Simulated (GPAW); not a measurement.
# CoO (R3m) in GPAW: equation of state with r2SCAN

Aim: the equation of state of CoO with r2SCAN.

All numbers are computed with GPAW 26.7.0; they aren't measurements. Logs are shortened: lines on timing, memory, paths and dates and some standing lists are left out, and cuts for length are marked. The log counts tension as positive stress, the text compression.

## Step 1: The crystal as given

It takes space group R3m (No. 160, trigonal). The conventional cell has a = 3.204 Å, b = 3.204 Å, c = 7.699 Å, α = 90.00°, β = 90.00°, γ = 120.00°. Co (site symmetry 3m) is surrounded by 4 O at 1.91 to 1.96 Å. O (site symmetry 3m) has 4 Co at 1.91 to 1.96 Å as nearest neighbours.

Measurements of this composition are mostly on another form, of space group No. 225.

## Step 2: Equation of state, r2SCAN, collinear spin, ferromagnetic start

The input, run.py:

```python
from ase import Atoms
from ase.eos import EquationOfState
from ase.io import Trajectory
from ase.units import GPa
from ase.parallel import parprint
from gpaw import GPAW, PW

atoms = Atoms(['Co', 'O'],
              cell=[[1.6022198417, 0.9250420569, 2.5664708903],
                    [-1.6022198417, 0.9250420569, 2.5664708903],
                    [0.0, -1.8500841138, 2.5664708903]],
              scaled_positions=[[0.99897832, 0.99897832, 0.99897832],
                                [0.75102103, 0.75102103, 0.75102103]],
              pbc=True)
atoms.set_initial_magnetic_moments([2.0, 0.0])

traj = Trajectory('eos.traj', 'w')
volumes, energies = [], []
for x in [0.94, 0.96, 0.98, 1.0, 1.02, 1.04, 1.06]:
    a = atoms.copy()
    a.set_cell(atoms.cell * x**(1 / 3), scale_atoms=True)
    calc = GPAW(mode=PW(800),
                xc='MGGA_X_R2SCAN+MGGA_C_R2SCAN',
                kpts={'size': (7, 7, 7), 'gamma': True},
                occupations={'name': 'fermi-dirac', 'width': 0.05},
                nbands=17,
                convergence={'density': 1e-05, 'energy': 1e-05},
                maxiter=150,
                txt=f'eos-{x:.2f}.txt')
    a.calc = calc
    energies.append(a.get_potential_energy(force_consistent=True))
    volumes.append(a.get_volume())
    p = -a.get_stress()[:3].mean() / GPa
    calc.write(f'eos-{x:.2f}.gpw')
    traj.write(a)
    parprint(f'{x:.2f} {volumes[-1]:10.4f} A^3 {energies[-1]:14.6f} eV {p:9.3f} GPa', flush=True)

v0, e0, B = EquationOfState(volumes, energies, eos='birchmurnaghan').fit()
parprint(f'V0 = {v0:.4f} A^3, E0 = {e0:.6f} eV, B0 = {B / GPa:.2f} GPa')
```

Potentials or basis: GPAW PAW data sets (gpaw-data 1.2.1), pw.

Launch:

```
$ OMP_NUM_THREADS=1 mpirun -n 4 gpaw python run.py
```

Output:

```text
__  _  _
 | _ |_)|_||  |
 |__||  | ||/\| - 26.7.0

Input parameters:
  mode=PW(ecut=800.0),
  convergence={'density': 1e-05, 'energy': 1e-05},
  kpts=MonkhorstPack(size=(7, 7, 7), gamma=True),
  maxiter=150,
  nbands=17,
  occupations=Occupations(name='fermi-dirac', width=0.05),
  xc=XC(name='MGGA_X_R2SCAN+MGGA_C_R2SCAN')

Diagonalizing LCAO Hamiltonian
Converting LCAO to pw mode

       Co

       O

Atoms  # Å, Bohr magnetons
|   | symbol |         x |         y |        z |    initial magnetic moments |
|---|--------|-----------|-----------|----------|-----------------------------|
| 0 |     Co | -0.000000 | -0.000000 | 7.587594 | ( 0.0000,  0.0000,  2.0000) |
| 1 |      O | -0.000000 | -0.000000 | 5.704270 | ( 0.0000,  0.0000,  0.0000) |

Unit cell  # Å
| periodic |         x |         y |        z |  lengths |    angles |
|----------|-----------|-----------|----------|----------|-----------|
|      yes |  1.580566 |  0.912540 | 2.531785 | 3.121033 | 60.851823 |
|      yes | -1.580566 |  0.912540 | 2.531785 | 3.121033 | 60.851823 |
|      yes |  0.000000 | -1.825080 | 2.531785 | 3.121033 | 60.851823 |

Number of symmetries: 6
Symmetry operations  # r_c * U_cc + t_c -> r_c
|   | kind |            matrix            |
|---|------|------------------------------|
| 0 |  E   |  1, 0, 0,  0, 1, 0,  0, 0, 1 |
| 1 |  σ   |  1, 0, 0,  0, 0, 1,  0, 1, 0 |
| 2 |  σ   |  0, 1, 0,  1, 0, 0,  0, 0, 1 |
| 3 |  C3  |  0, 1, 0,  0, 0, 1,  1, 0, 0 |
| 4 |  C3  |  0, 0, 1,  1, 0, 0,  0, 1, 0 |
| 5 |  σ   |  0, 0, 1,  0, 1, 0,  1, 0, 0 |

BZ-sampling:
  Number of BZ points: 343
  Number of IBZ points: 44

  Monkhorst-Pack size: [7, 7, 7]
  Monkhorst-Pack shift: [0, 0, 0]

K-points  # in reciprocal-cell coordinates
|     |                                coordinates |     weight |
|-----|--------------------------------------------|------------|
|   0 | (  0.00000000,   0.00000000,   0.00000000) | 0.00291545 |
|   1 | (  0.14285714,   0.00000000,  -0.14285714) | 0.01749271 |
|   2 | (  0.14285714,   0.00000000,   0.00000000) | 0.01749271 |
|   3 | (  0.14285714,   0.14285714,  -0.14285714) | 0.01749271 |
|   4 | (  0.14285714,   0.14285714,   0.00000000) | 0.01749271 |
|   5 | (  0.14285714,   0.14285714,   0.14285714) | 0.00583090 |
|   6 | (  0.28571429,  -0.14285714,  -0.14285714) | 0.01749271 |
|   7 | (  0.28571429,   0.00000000,  -0.28571429) | 0.01749271 |
|   8 | (  0.28571429,   0.00000000,  -0.14285714) | 0.03498542 |
|   9 | (  0.28571429,   0.00000000,   0.00000000) | 0.01749271 |
| ... |                                            |            |
|  43 | (  0.42857143,   0.42857143,   0.42857143) | 0.00583090 |

Plane wave coefficients: 1137
Cutoff: 800.0 eV

Spin-components: 2 (collinear spins)
Bands:           17
Projectors:      11
Spin-degeneracy: 1
Datatype:        complex128

Parallelization:
  kpt:    4
  domain: 1
  band:   1

Density:
  Valence electrons: 15.0
  Components: 2
  Grid points: [21 21 21]
  Charge: 0.0  # |e|

Potential:
  Grid points: [21 21 21]

species:
  Co:
    name:    Cobalt
    Z:       27.0
    valence: 9
    core:    18
    charge:  0.0  # [|e|]
    compensation charges:
      type: gauss
      rc: 0.32  # [Å]
      lmax: 2
    cutoffs:
      filter: 1.87  # [Å]
      core: 2.55  # [Å]
    projectors
    | kind |    occ | energy [eV] | rcut [Å] |
    |------|--------|-------------|----------|
    |   4s |  2.000 |      -5.469 |    1.005 |
    |   4p |  0.000 |      -1.277 |    1.058 |
    |   3d |  7.000 |      -8.205 |    1.005 |
    |    s |        |      21.742 |    1.005 |
    |    p |        |      25.934 |    1.058 |
    |    d |        |      19.007 |    1.005 |

    Using partial waves for Co as LCAO basis

  O:
    name:    Oxygen
    Z:       8.0
    valence: 6
    core:    2
    charge:  0.0  # [|e|]
    compensation charges:
      type: gauss
      rc: 0.21  # [Å]
      lmax: 2
    cutoffs:
      filter: 1.17  # [Å]
      core: 0.83  # [Å]
    projectors
    | kind |    occ | energy [eV] | rcut [Å] |
    |------|--------|-------------|----------|
    |   2s |  2.000 |     -23.961 |    0.688 |
    |   2p |  4.000 |      -9.029 |    0.598 |
    |    s |        |       3.251 |    0.688 |
    |    p |        |      18.182 |    0.598 |
    |    d |        |       0.000 |    0.619 |

    Using partial waves for O as LCAO basis

Reference energy: -39943.562207  # eV

eigensolver:
  PPCG
  Converge bands: occupied
  niter=2

density mixing:
  MSR1-Mixer
  Pratt-step length: 0.05
  Maximum mixing coefficient: 0.75
  Old densities: 10
  SVD Regularization: 0.005
  Good broyden scale: 1.0
  Trust region scale: 1.0
  Backstep threshold: 4.0
  History deletion threshold: 6.0
  Fourier metric: weight=20.0, sigma=0.015

occupation numbers:
  Fermi-Dirac:
    width: 0.0500  # eV

poisson solver:
  ecut: 6400.0  # eV

xc functional:
  name: MGGA_X_R2SCAN+MGGA_C_R2SCAN with 2 nearest neighbor stencil

convergence criteria:
- Maximum integral of absolute [dens]ity change: 1e-05 electrons / valence electron
- Maximum [total energy] change in last 3 cyles: 1e-05 eV / valence electron
- Maximum integral of absolute [eigenst]ate change: 4e-08 eV^2 / valence electron
maximum number of iterations: 150

SCF iterations
|iter     | |      energy | eigst |  dens |  magmom |
|---------|-|-------------|-------|-------|---------|
|iter:   1| |  -24.338330 | +0.12 |       |  +2.0015|
|iter:   2| |  -21.685470 | -1.07 | -0.78 |  +2.0507|
|iter:   3| |  -22.261354 | -0.87 | -0.78 |  +2.4832|
|iter:   4| |  -21.679517 | -1.31 | -0.96 |  +2.6246|
|iter:   5| |  -21.724886 | -2.33 | -1.36 |  +2.6950|
|iter:   6| |  -21.833245 | -2.33 | -1.49 |  +2.9301|
|iter:   7| |  -21.853382 | -3.41 | -2.01 |  +2.9552|
|iter:   8| |  -21.868279 | -3.32 | -2.22 |  +2.9564|
|iter:   9| |  -21.869870 | -4.16 | -2.50 |  +2.9578|
|iter:  10| |  -21.869862 | -5.19 | -3.01 |  +2.9542|
|iter:  11| |  -21.869883c| -5.56 | -3.46 |  +2.9525|
|iter:  12| |  -21.869878c| -6.84 | -3.84 |  +2.9533|
|iter:  13| |  -21.869880c| -7.65c| -4.43 |  +2.9532|
|iter:  14| |  -21.869877c| -7.95c| -4.50 |  +2.9533|
|iter:  15| |  -21.869877c| -8.30c| -5.17c|  +2.9533|

Converged in 15 steps
Energy contributions relative to reference atoms: (reference = -39943.562207)

Energy contributions:
  Kinetic:          39.423619
  Coulomb:         -34.050238
  Zero:              0.041059
  External:          0.000000
  Xc:              -27.281858
  Entropy:          -0.004916
  Spinorbit:         0.000000
  ----------------------------
  Free energy:     -21.872335
  Extrapolated:    -21.869877

dipole moment: (0.000000, -0.000000, 21.950261)  # |e|*Ang

Total magnetic moment: (0.000000, 0.000000, 2.953272)

Local magnetic moments
|        x |        y |        z |
|----------|----------|----------|
| 0.000000 | 0.000000 | 2.503561 |  # Co   0
| 0.000000 | 0.000000 | 0.231468 |  # O    1

Fermi level: 7.178
Eigenvalues  # (at kpt = [0.000, 0.000, 0.000])
| band index |      eig [eV] | occ [0-1] |      eig [eV] | occ [0-1] |
|------------|---------------|-----------|---------------|-----------|
|          0 |       -14.284 |     1.000 |       -13.692 |     1.000 |
|          1 |         0.236 |     1.000 |         1.948 |     1.000 |
|          2 |         0.292 |     1.000 |         2.018 |     1.000 |
|          3 |         0.293 |     1.000 |         2.039 |     1.000 |
|          4 |         4.640 |     1.000 |         6.363 |     1.000 |
|          5 |         4.641 |     1.000 |         6.413 |     1.000 |
|          6 |         7.184 |     0.470 |         8.249 |     0.000 |
|          7 |         7.184 |     0.470 |        10.962 |     0.000 |
|          8 |         7.291 |     0.095 |        11.025 |     0.000 |
|          9 |         7.479 |     0.002 |        11.091 |     0.000 |
|         10 |        21.993 |     0.000 |        22.540 |     0.000 |
|         11 |        21.993 |     0.000 |        22.543 |     0.000 |
|         12 |        22.604 |     0.000 |        23.155 |     0.000 |
|         13 |        28.003 |     0.000 |        28.617 |     0.000 |
|        ... |               |           |               |           |
|         16 |        28.483 |     0.000 |        29.462 |     0.000 |

No gap
No difference between direct/indirect transitions

Stress tensor  # eV/Ang^3
|         x |         y |         z |
|-----------|-----------|-----------|
| -0.054420 |  0.000000 |  0.000000 |
|  0.000000 | -0.054420 | -0.000000 |
|  0.000000 | -0.000000 | -0.105124 |

# Writing to eos-0.96.gpw (mode='')
```

stdout:

```text
0.94    21.4535 A^3     -21.833915 eV    14.706 GPa
0.96    21.9100 A^3     -21.872335 eV    11.427 GPa
0.98    22.3665 A^3     -21.901758 eV     8.279 GPa
1.00    22.8229 A^3     -21.922066 eV     5.128 GPa
1.02    23.2794 A^3     -21.933459 eV     2.080 GPa
1.04    23.7358 A^3     -21.936417 eV    -0.771 GPa
1.06    24.1923 A^3     -21.931938 eV    -3.407 GPa
V0 = 23.6871 A^3, E0 = -21.936657 eV, B0 = 145.43 GPa
```

Run time: 6.3 min. Hardware: 4 MPI ranks of Arm Neoverse V1, shared host; peak memory 0.62 GiB.

Results:

| Quantity | Value |
| --- | --- |
| Equilibrium volume | 11.84 Å³/atom (rough: see the caveat) |
| Bulk modulus at fixed shape and positions | 145 GPa (rough) |

Energy against volume, from the lowest point:
| volume (Å³/atom) | energy (meV/atom) |
| --- | --- |
| 10.727 | 51.25 |
| 10.955 | 32.04 |
| 11.183 | 17.33 |
| 11.411 | 7.18 |
| 11.640 | 1.48 |
| 11.868 | 0.00 |
| 12.096 | 2.24 |

Caveat: the fit is doubtful: noisy points or a state that changes with volume; the cell was scaled at fixed shape and fractional positions, which overstates the stiffness of a crystal with free parameters, most of all of layers and chains; the PAW data sets were made with another functional, which shifts forces and pressure a little.
